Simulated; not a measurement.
**Relaxation: BaY2NiO5**

Launch command:

```bash
dft run input.yaml --threads 2 --pin off --max-ram 4096MiB --backend cpu --events-out ev --progress --plain --runs-dir out
```

Input:

```yaml
crystal:
  lattice:
    - [-1.89805221, 2.90738601, 5.7143433]
    - [1.89805221, -2.90738601, 5.7143433]
    - [1.89805221, 2.90738601, -5.7143433]
  atoms:
    - { symbol: Ba, position: [0.5, 0.0, 0.5], spin: 0.0 }
    - { symbol: "Y", position: [0.2027, 0.2027, 0.0], spin: 0.0 }
    - { symbol: "Y", position: [0.7973, 0.7973, 0.0], spin: 0.0 }
    - { symbol: Ni, position: [0.0, 0.5, 0.5], spin: 2.0 }
    - { symbol: O, position: [0.3895, 0.6487, 0.7408], spin: 0.0 }
    - { symbol: O, position: [0.9079, 0.6487, 0.2592], spin: 0.0 }
    - { symbol: O, position: [0.6105, 0.3513, 0.2592], spin: 0.0 }
    - { symbol: O, position: [0.0921, 0.3513, 0.7408], spin: 0.0 }
    - { symbol: O, position: [0.0, 0.0, 0.0], spin: 0.0 }
  symmetry: { detect: false, time_reversal: true }
kpoints:
  mp_grid: { grid: [6, 6, 6], shift: [0, 0, 0] }
magnetization:
  spin_polarized: true
scf:
  occupations: { method: fermi_dirac }
  lower_state_search: "off"
hamiltonian:
  pseudopotentials: { kind: paw }
  xc: pbesol
  hubbard:
    projectors: all-electron-ortho-atomic
    sites: [{ species: Ni, l: d, u_eff: 5.29 }]
basis:
  ecutwfc: 420
  fft_grid_basis: typed
relax:
  max_steps: 60
  cell: { p_target: 0.0 }
output:
  forces: true
  stress: true
  eigenvalues: true
  populations: true
  elf: true
  write_potential: true
  volumetric_format: npy
  dos:
    e_range: [-12, 8]
    de: 0.05
    projected: { site_lists: { Ba: [Ba], Ni: [Ni], O: [O], "Y": ["Y"] } }
  write_density: true
  bader: false
checkpoint:
  read: saved_state
```

Origin of the cell: a database entry, scaled a little.

The smearing width isn't typed, so it takes its default of 0.1 eV.

The saved state is a converged single point of the same cell, with its larger moments on Ni4 up.

The program first moved the atoms by about 0.01 Å at random, to leave a saddle point that the symmetry would hold.

Steps («new basis» is an SCF on plane waves selected anew at the same cell):

```csv
step,ΔF (meV/atom),max force component (eV/Å),P (GPa),volume (Å³),SCF iterations,step was
1,0.0,0.235,-5.78,126.14,9,accepted
2,-3.9,0.500,2.85,118.69,8,accepted
3,-12.8,0.101,-0.20,121.20,8,accepted
4,-13.0,0.057,-0.06,121.10,6,accepted
5,-13.0,0.020,0.01,121.04,5,accepted
6,-13.0,0.017,0.01,121.05,6,accepted
7,-13.0,0.008,0.00,121.05,5,accepted
8,-11.6,0.008,-0.20,121.05,11,new basis
9,-11.7,0.012,0.04,120.86,5,accepted
10,-11.6,0.004,0.00,120.89,5,accepted
11,-11.6,0.002,-0.01,120.89,7,accepted
12,-11.6,0.002,0.00,120.89,8,accepted
13,-11.6,0.003,0.00,120.89,7,accepted
14,-11.6,0.001,0.00,120.89,7,accepted
15,-11.6,0.001,0.00,120.89,5,accepted
16,-11.6,0.001,0.00,120.89,5,accepted
17,-11.6,0.001,0.00,120.89,7,accepted
18,-11.6,0.001,0.00,120.89,7,accepted
19,-11.6,0.002,0.00,120.89,7,accepted
20,-11.6,0.003,0.00,120.89,9,accepted
21,-11.6,0.017,0.00,120.90,15,rejected
22,-11.6,0.005,0.00,120.89,14,accepted
23,-11.6,0.007,0.00,120.90,9,accepted
24,-11.6,0.010,0.00,120.90,10,accepted
25,-10.8,0.135,0.04,120.95,15,rejected
26,-11.7,0.009,-0.01,120.90,15,accepted
27,-11.7,0.020,-0.01,120.93,15,accepted
28,-11.7,0.002,-0.01,120.92,7,accepted
29,-11.6,0.002,-0.01,120.92,9,new basis
```

Before:

Space group Immm (No. 71); the run's cell has a = 6.686 Å, b = 6.686 Å, c = 6.686 Å, α = 147.02°, β = 128.45°, γ = 62.57°. Shortest distances: Ni–O 1.90 Å, O–Y 2.27 Å, O–O 2.80 Å, Ba–O 2.91 Å, Ni–Y 2.99 Å, Ba–Ni 3.47 Å.

The relaxed structure.

Space group Imm2 (No. 44); the run's cell has a = 6.598 Å, b = 6.598 Å, c = 6.598 Å, α = 146.98°, β = 128.69°, γ = 62.38°. Shortest distances: Ni–O 1.88 Å, O–Y 2.22 Å, O–O 2.75 Å, Ba–O 2.77 Å, Ni–Y 2.96 Å, Ba–Ni 3.39 Å.

```yaml
crystal:
  lattice:
    - [-1.87491, 2.85673, 5.64412]
    - [1.87491, -2.85676, 5.64414]
    - [1.87490, 2.85676, -5.64414]
  atoms:
    - { symbol: Ba, position: [0.50293, 0.99983, 0.50235] }
    - { symbol: Y, position: [0.20157, 0.20273, 0.99779] }
    - { symbol: Y, position: [0.79548, 0.79664, 0.99779] }
    - { symbol: Ni, position: [0.00861, 0.49970, 0.50789] }
    - { symbol: O, position: [0.39076, 0.64658, 0.74311] }
    - { symbol: O, position: [0.91360, 0.65143, 0.26112] }
    - { symbol: O, position: [0.61011, 0.34794, 0.26110] }
    - { symbol: O, position: [0.09694, 0.35279, 0.74311] }
    - { symbol: O, position: [0.98779, 0.99970, 0.98707] }
```

| Item | Value |
| --- | --- |
| Free energy lowered by | 11.6 meV/atom |
| Volume change | -4.13 % |
| Final pressure | -0.01 GPa |
| Relaxation steps listed | 29 |
| Site moments at the end (small spheres, which read low) | Ni4 +1.6 μB |
| Total moment | 2.00 μB |

Caveats: the magnetic state was chosen at the start cell and may not be the lowest after relaxing; the program displaced the start to leave a saddle point.

It ran for 25 min on 2 threads of Intel(R) Xeon(R) 6975P-C (Granite Rapids), with other jobs on the host, peak memory 1.7 GiB, from a saved density.
